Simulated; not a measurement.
The calculation used an electronic-structure code, DFT PBE, scalar-relativistic, plane waves, PAW. All cells share a 420 eV cutoff and Γ-centred k meshes spaced at most about 0.3 Å⁻¹ (about 0.25 or finer for metals, 2π included). No spin polarisation in the final relaxations.

Temperature and zero-point effects are left out.

Two relaxed structures of Mo₂N:

A.

```
Mo N
1.0
     2.97354    0.00000    0.00000
     0.00000    2.97354    0.00000
     0.00000    0.00000    4.17428
Mo N
2 1
Direct
  0.00000 0.00000 0.00000
  0.50000 0.50000 0.50000
  0.50000 0.50000 0.00000
```

B.

```
Mo N
1.0
     4.05914    0.00000    0.00000
    -2.02957    3.51532    0.00000
     0.00000    0.00000    5.56001
Mo N
4 2
Direct
  0.33333 0.66667 0.16000
  0.66667 0.33333 0.33465
  0.66667 0.33333 0.84000
  0.33333 0.66667 0.66535
  0.00000 0.00000 0.37021
  0.00000 0.00000 0.62979
```

Question: Which form is favoured at zero pressure, and by what margin per atom?

Answer: A is lower, by 0.98 eV/atom. A has space group P4/mmm (No. 123), 12.3 Å³/atom and no gap on its mesh; B has space group P-3m1 (No. 164), 13.2 Å³/atom and no gap. Counting N atoms around Mo (those within 1.25 times the shortest such distance or 1.15 times the sum of covalent radii; a plus sign parts nearer from farther groups; a slash parts the counts of unlike sites), A has Mo 2/4 and B has Mo 3/3+3. B holds N–N pairs (shortest 1.44 Å); in A the shortest N–N distance is 2.97 Å. The denser one is the lower, and pressure would at first widen the difference. Both come from invented guesses. A third cell relaxed alike, in I4_1/amd (a cell as deposited in COD), lies 53 meV/atom below the lower of the two.

Cells relaxed within their symmetry can be saddle points.

The 0.98 eV/atom preference for A is mainly a matter of how nitrogen is bound. In A, molybdenum forms a nearly cubic close-packed array with isolated nitrogen in half of the octahedral holes, the usual motif of an interstitial nitride, where Mo d–N p bonding is strong and metal–metal bonding survives. In B, the 1.44 Å N–N contact is close to a single bond. Keeping that bond leaves nitrogen only partly reduced, although so metal-rich a compound has ample electrons to break it, and the Mo–N contacts are clearly longer than in A.

The I4₁/amd cell matches the known ordered tetragonal nitride, so its lower energy is as expected. It shares A's basic motif but spreads nitrogen evenly, giving every Mo three neighbours instead of A's split into two and four; this probably accounts for the 53 meV/atom. A is therefore best read as a competing nitrogen ordering, not the ground state. Stability against decomposition into molybdenum and other nitrides isn't tested by these energies.

Time and hardware: 3 of the runs behind this (PBE cell relaxation; inputs of 3 to 6 atoms) needed 45 s to 3.2 min of wall time each, on one thread of Intel Xeon Platinum 8488C (Sapphire Rapids). Launch command: `dft run input.yaml --threads 1 --pin off --max-ram 2560MiB --backend cpu --events-out ev --progress --plain --runs-dir out`. The hosts were shared, so the times are rough. The program was a development build.
